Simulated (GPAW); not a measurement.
Li2S:

```xyz
3
Lattice="0.0000 2.8445 2.8445 2.8445 0.0000 2.8445 2.8445 2.8445 0.0000" Properties=species:S:1:pos:R:3 pbc="T T T"
S     0.0000    0.0000    0.0000
Li    4.2668    4.2668    4.2668
Li    1.4223    1.4223    1.4223
```

```yaml
Program: GPAW 26.7.0
Task: relaxation of cell and atoms
Functional: PBEsol
Dispersion: D3(BJ)
Potentials_or_basis: PAW data sets generated in the run's folder for this functional
Cutoff: 800 eV
Basis: pw
k_mesh: 8 × 8 × 8
Occupations: fermi-dirac, width 0.05 eV
Spin: no spin polarisation
```

At the start: pressure -2.9 GPa; volume 15.34 Å³/atom.

Q: Where does the relaxation end?

A: Over 4 steps the energy falls by 10.2 meV/atom and the volume is 14.29 Å³/atom (-6.9 %); space group Fm-3m (No. 225, to 0.05 Å).

The path:
| step | energy change (eV) | largest force (eV/Å) | pressure (GPa) | volume (Å³) |
| --- | --- | --- | --- | --- |
| 1 | 0.0000 | 0.0000 | -2.94 | 46.03 |
| 2 | -0.0033 | 0.0000 | -2.80 | 45.85 |
| 3 | -0.0303 | 0.0000 | 0.23 | 42.64 |
| 4 | -0.0305 | 0.0000 | -0.02 | 42.86 |

Final structure:
```
CELL_PARAMETERS angstrom
0.00000 2.77758 2.77758
2.77758 0.00000 2.77758
2.77758 2.77758 0.00000
ATOMIC_POSITIONS crystal
S 0.00000 0.00000 0.00000
Li 0.75000 0.75000 0.75000
Li 0.25000 0.25000 0.25000
```

Caveat: the real-space grid changes only in steps as the cell moves.

Cost: the PBEsol+D3(BJ) cell relaxation behind this (3 atoms in its input) took 63 s (wall time) on one thread of Arm Neoverse V1. The host was shared, so the time is rough.
